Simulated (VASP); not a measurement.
Wanted: the native input for a VASP 6.6.1 run.

- Task: single point
- Functional: RPBE
- Potentials or basis: VASP PAW PBE potentials, release 54 (Ru_pv, Nb_sv)
- Cutoff: 520 eV
- k mesh: 8 × 8 × 8
- Occupations: gaussian, width 0.05 eV
- Spin: no spin polarisation
- Further INCAR settings: ALGO = Normal; EDIFF = 1e-06; NBANDS = 20

The structure of NbRu lies in POSCAR:

```
NbRu
1.0
    3.1840000000      0.0000000000      0.0000000000
    0.0000000000      3.1840000000      0.0000000000
    0.0000000000      0.0000000000      3.1840000000
Ru Nb
1 1
Direct
    0.5000000000      0.5000000000      0.5000000000
    0.0000000000      0.0000000000      0.0000000000
```

One way to write it, as run:

INCAR

```
  PREC = Accurate
  ENCUT = 520
  EDIFF = 1E-6
  ISMEAR = 0
  SIGMA = 0.05
  LREAL = F
  LASPH = T
  NELM = 80
  ALGO = Normal
  ISIF = 2
  LWAVE = F
  LCHARG = F
  GGA = RP
  NBANDS = 20
```

KPOINTS

```
Automatic mesh
0
Gamma
  8 8 8
```

Potentials or basis: VASP PAW PBE potentials, release 54 (Ru_pv, Nb_sv).

Command:

```bash
$ cat potpaw_PBE.54/Ru_pv/POTCAR potpaw_PBE.54/Nb_sv/POTCAR > POTCAR
$ mpirun -np 1 vasp_std > vasp.out
```

It gave:

```json
{
  "Pressure": "1.0 GPa",
  "Band gap on the k mesh": "none (metal or under the smearing width)"
}
```

Caveat: the PAW data sets were made with another functional, which shifts forces and pressure a little.

It used 8.5 s of CPU time on 1 thread of Intel(R) Xeon(R) Platinum 8559C (Emerald Rapids), with other jobs on the host, which was overloaded at the time.
